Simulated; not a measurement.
## Cu: the effect of functional

Cu:

```
Cu
1.0
     2.48237    0.00000    0.00000
    -1.24118    2.14979    0.00000
     0.00000    0.00000    4.02862
Cu
2
Direct
  0.66667 0.33333 0.75000
  0.33333 0.66667 0.25000
```

This isn't the form of Cu at room conditions, which is fcc.

The cell isn't the ideal one: volume scaled by 0.94.

Alike in all runs:

* Program: an electronic-structure code
* Task: single point
* Potentials or basis: all-electron LAPW, scalar-relativistic
* Cutoff: 319 eV (chosen from the basis error)
* Basis error allowed: 0.001 eV/atom
* k mesh: 12 × 12 × 7
* Occupations: fermi-dirac, width 0.05 eV
* Spin: no spin polarisation

**Question.** One run gave: pressure 11.9 GPa. Which functional did it use?
A. PBEsol
B. LDA
C. r2SCAN

**Answer.** C.

```csv
functional,pressure (GPa)
LDA,2.8
PBEsol,10.1
r2SCAN,11.9
```

Wall-clock times with 2 atoms in the input: PBEsol single point, 11 s; LDA single point, 11 s; r2SCAN single point, 13 s. They ran on one thread of AMD EPYC 7R43 (Zen 3). This isn't a like-for-like benchmark. The hosts were shared with other jobs. The program was a development build.
